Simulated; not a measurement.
# Calculated electric field gradients for KSbCl₆

The cell is a Materials Project structure (computed, not necessarily an observed phase), taken as it stands.

Space group C2/c (No. 15); a = 12.0316, b = 6.3447, c = 11.9472 Å, β = 100.08°.

| site | Wyckoff | site symmetry | x | y | z |
| --- | --- | --- | --- | --- | --- |
| K | 4e | 2 | 0.5000 | 0.4177 | 0.7500 |
| Sb | 4c | -1 | 0.2500 | 0.7500 | 0.5000 |
| Cl5 | 8f | 1 | 0.4197 | 0.8871 | 0.6116 |
| Cl9 | 8f | 1 | 0.7031 | 0.0907 | 0.6667 |
| Cl13 | 8f | 1 | 0.1475 | 0.9404 | 0.0337 |

One atom of each set is listed; the run and its k-mesh use a cell of 16 atoms with edges of 6.80, 6.80, 11.95 Å.

Computed with an electronic-structure code: DFT, r2SCAN, plane waves and PAW, scalar-relativistic, 500 eV cutoff, Γ-centred 5×5×3 k-points, Fermi–Dirac smearing 0.02 eV.

C_Q = eQV_zz/h, which is 24.18 MHz for Q = 1 b and V_zz = 10²¹ V/m²; η = (V_xx − V_yy)/V_zz.

⁴¹K: I = 3/2, Q = 73.40 mb; 121Sb: I = 5/2, Q = -543.0 mb; ³⁷Cl: I = 3/2, Q = -63.93 mb. Quadrupole moments are those of Pyykkö's year-2017 table.

Problem. Give the quadrupolar parameters of the distinct sites.

Solution. 

| site | atoms | first shell | V_zz (10²¹ V/m²) | η | C_Q (MHz) |
| --- | --- | --- | --- | --- | --- |
| K | 2 | 12 Cl at 3.46–3.80 Å | -0.35 | 0.15 | -0.623 |
| Sb | 2 | 6 Cl at 2.39–2.40 Å | 1.08 | 0.48 | -14.2 |
| Cl5 | 4 | 1 Sb at 2.40 Å | 24.1 | 0.09 | -37.2 |
| Cl9 | 4 | 1 Sb at 2.39 Å | 24.4 | 0.13 | -37.7 |
| Cl13 | 4 | 1 Sb at 2.39 Å | 24.4 | 0.11 | -37.8 |

At Cl5, Cl9 and Cl13 V_zz points along its bond to Sb (within 2°) in each case.

Without spin–orbit coupling (the program notes it for Sb) the gradients can shift by some per cent, and by up to a factor of two, as the program warns. With these PAW files V_zz is typically within 2 to 3 % of all-electron values, but misses above 10 % occur on Sb.

Timing: the run behind this (16 atoms in its input) took 2.8 min of wall time on one thread of Arm Neoverse V1. Launch command: `dft run input.yaml --threads 1 --pin off --max-ram 2560MiB --backend cpu --events-out ev --progress --plain --runs-dir out`. The host was shared with other jobs. The program was a development build.
